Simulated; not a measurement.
The geometry is COD entry 8107412, unchecked; take it as a test cell.

An input for NbGa3: DFT, LDA, all-electron LAPW, scalar-relativistic.

Command: `dft run input.yaml --threads 1 --pin off --max-ram 4096MiB --backend cpu --events-out ev --progress --plain --runs-dir out` The run took 7.6 min on 1 thread of Arm Neoverse V1, with other jobs on the host, peak memory 2.1 GiB.

```yaml
crystal:
  lattice:
    - [-1.8965, 1.8965, 4.35245]
    - [1.8965, -1.8965, 4.35245]
    - [1.8965, 1.8965, -4.35245]
  atoms:
    - { symbol: Nb, position: [0.0, 0.0, 0.0] }
    - { symbol: Ga, position: [0.5, 0.5, 0.0] }
    - { symbol: Ga, position: [0.75, 0.25, 0.5] }
    - { symbol: Ga, position: [0.25, 0.75, 0.5] }
kpoints:
  mp_grid: { grid: [14, 14, 14] }
  band_path:
    path:
      - [0.0, 0.0, 0.0]
      - [0.0, 0.0, 0.5]
      - [0.25, 0.25, 0.25]
      - [0.0, 0.5, 0.0]
      - [0.0, 0.0, 0.0]
      - [0.5, 0.5, -0.5]
      - [0.2974655067, 0.7025344933, -0.2974655067]
      - [-0.2974655067, 0.2974655067, 0.2974655067]
      - [0.0, 0.0, 0.0]
    npoints: 14
scf:
  occupations: { method: fermi_dirac, width: 0.05 }
hamiltonian:
  xc: lda
  pseudopotentials: { kind: all_electron, lapw: { basis_error: 0.0005 } }
output:
  forces: true
  stress: true
  eigenvalues: true
  fatbands: true
  populations: true
  dos: { projected: true, de: 0.2, e_range: [-14, 8] }
```

Set-up and iterations as logged by the program (the results part is left out, to be predicted):

```
Nb: projections on atomic orbitals take those of the free atom 1s2 2s2 2p6 3s2 3p6 3d10 4s2 4p6 4d4 5s1, of charge +0.00 (hamiltonian.pseudopotentials.projection_atoms)
Ga: projections on atomic orbitals take those of the free atom 1s2 2s2 2p6 3s2 3p6 3d10 4s2 4p1, of charge +0.00 (hamiltonian.pseudopotentials.projection_atoms)
LAPW: plane waves up to 8.553 Å⁻¹, error target 5.0e-4 eV per atom; small_component_spin mean_spin; Ga in spheres of 1.341 Å, 21 of its electrons in bands, Dirac shells []; Nb in spheres of 1.341 Å, 31 of its electrons in bands, Dirac shells []
Engine: dft
Pseudopotentials: kind: all_electron
Pseudopotential: Nb, LAPW, valence charge 31, Koelling and Harmon's equation, gaussian nucleus
Pseudopotential: Ga, LAPW, valence charge 21, Koelling and Harmon's equation, gaussian nucleus
Functional definition: SPW92
  exchange = slater_x
  correlation = pw_c
Crystal: 4 atoms, lattice volume = 62.618 Å³
Basis set: ecut = 278.71532638041634 eV, 631 PW (Γ), FFT grids on a1+a3, a2+a3, a3, exchange–correlation at level 2
Bands: 57, of which v1, the nominal top of the filled ones, is band 47 counted from 1 (46 counted from 0)
Symmetry: 16 space group operations
Space group: I4/mmm (ITA 139), of the structure as read, at distance tolerance 4.0e-5 Å
k-points: 244 of 2744
Non-local potential: Nb, projectors of the file, none
Non-local potential: Ga, projectors of the file, none
Initial density: superposition of atomic densities (chi_scale 0.1, normalization cell, long waves kept (reshape's long-wave potential 0.00 eV rms))
Initial wavefunctions: plane waves of lowest kinetic energy (no species holds an atomic orbital)
Functional: x = slater, c = lda
iter 1 solved again at ethr=1.13e-3 eV; its pass at ethr=1.00e-1 eV (dr2=1.06e0 eV) is discarded
SCF iter   1: F=—  HF=-262310.170713 eV  |F-HF|=—  |Δ(HF+E_count)|=         —  Δρ=3.57e-2  dr2=1.06e0  ethr=1.13e-3  ⟨swp⟩=2.0  Hψ=86630  notcnv=0
SCF iter   2: F=—  HF=-262309.435286 eV  |F-HF|=—  |Δ(HF+E_count)|=   7.35e-1  Δρ=1.41e-2  dr2=1.22e-1  ethr=1.13e-3  ⟨swp⟩=2.0  Hψ=42219  notcnv=0
SCF iter   3: F=—  HF=-262309.377481 eV  |F-HF|=—  |Δ(HF+E_count)|=   5.78e-2  Δρ=1.13e-2  dr2=8.02e-2  ethr=1.30e-4  ⟨swp⟩=2.0  Hψ=40179  notcnv=0
SCF iter   4: F=—  HF=-262309.369451 eV  |F-HF|=—  |Δ(HF+E_count)|=         —  Δρ=6.44e-3  dr2=3.42e-2  ethr=8.54e-5  ⟨swp⟩=2.0  Hψ=40478  notcnv=0
the basis was enlarged: its passes take 459.2 KiB over the memory plan, 1 of 1 planned eigensolver slots
SCF iter   5: F=—  HF=-262309.356300 eV  |F-HF|=—  |Δ(HF+E_count)|=   1.32e-2  Δρ=2.99e-3  dr2=6.69e-3  ethr=3.64e-5  ⟨swp⟩=2.0  Hψ=39546  notcnv=0
SCF iter   6: F=—  HF=-262309.356133 eV  |F-HF|=—  |Δ(HF+E_count)|=   1.67e-4  Δρ=8.32e-4  dr2=6.84e-4  ethr=7.11e-6  ⟨swp⟩=2.0  Hψ=40086  notcnv=0
iter 7 solved again at ethr=4.07e-8 eV; its pass at ethr=7.27e-7 eV (dr2=3.82e-5 eV) is discarded
SCF iter   7: F=—  HF=-262309.356044 eV  |F-HF|=—  |Δ(HF+E_count)|=   8.92e-5  Δρ=2.24e-4  dr2=3.82e-5  ethr=4.07e-8  ⟨swp⟩=2.0  Hψ=68459  notcnv=0
SCF iter   8: F=—  HF=-262309.356046 eV  |F-HF|=—  |Δ(HF+E_count)|=   2.56e-6  Δρ=1.06e-4  dr2=1.18e-5  ethr=4.07e-8  ⟨swp⟩=2.0  Hψ=40085  notcnv=0
SCF iter   9: F=—  HF=-262309.356039 eV  |F-HF|=—  |Δ(HF+E_count)|=   7.42e-6  Δρ=4.86e-5  dr2=3.26e-6  ethr=1.25e-8  ⟨swp⟩=2.0  Hψ=40085  notcnv=0
SCF iter  10: F=—  HF=-262309.356038 eV  |F-HF|=—  |Δ(HF+E_count)|=   7.12e-7  Δρ=2.03e-5  dr2=3.38e-7  ethr=3.46e-9  ⟨swp⟩=2.0  Hψ=40085  notcnv=0
SCF iter  11: F=-262309.356038 eV  HF=-262309.356038 eV  |F-HF|=6.00e-9  |Δ(HF+E_count)|=   4.22e-8  Δρ=4.06e-6  dr2=8.74e-9  ethr=3.60e-10  ⟨swp⟩=2.0  Hψ=40085  notcnv=0
```

(1) What pressure will this run report?

(2) Is there a band gap?

Results:

(1) -5.42 GPa (positive in compression).

(2) none: bands cross the Fermi level, a metal.
